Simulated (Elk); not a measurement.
## MgTe in Elk: the effect of functional

Crystal: MgTe.

```
Te Mg
1.0
     0.00000    3.23200    3.23200
     3.23200    0.00000    3.23200
     3.23200    3.23200    0.00000
Te Mg
1 1
Direct
  0.25000 0.25000 0.25000
  0.00000 0.00000 0.00000
```

The cell comes from a database or a generator and needn't be the stable form of this composition.

Alike in all runs:

* Program: Elk 11.2.3 (patched build)
* Task: band structure
* Potentials or basis: APW+lo
* rgkmax: 8
* k mesh: 7 × 7 × 7
* Occupations: fermi-dirac, width 0.05 eV
* Spin: no spin polarisation

**Question.** One run gave: gap on the mesh 2.30 eV. Which functional did it use?
A. TB-mBJ
B. PBEsol
C. LDA

**Answer.** B.

| functional | gap on the mesh (eV) |
| --- | --- |
| LDA | 2.18 |
| PBEsol | 2.30 |
| TB-mBJ | 3.52 |

Caveats: spin-orbit coupling is left out, which moves the levels of the heavy elements; some core charge leaks from the spheres; this is a model potential without an energy functional, so only levels have meaning (some runs).

Runs at the PBE level aren't shown here.

Wall times with 2 atoms in the input: PBEsol band structure, 20 s; LDA band structure, 21 s; TB-mBJ band structure, 76 s. They ran on 2 threads of Arm Neoverse V2. Launch command: `OMP_NUM_THREADS=2 elk`. This isn't a like-for-like benchmark. The hosts were shared, so the times are rough.
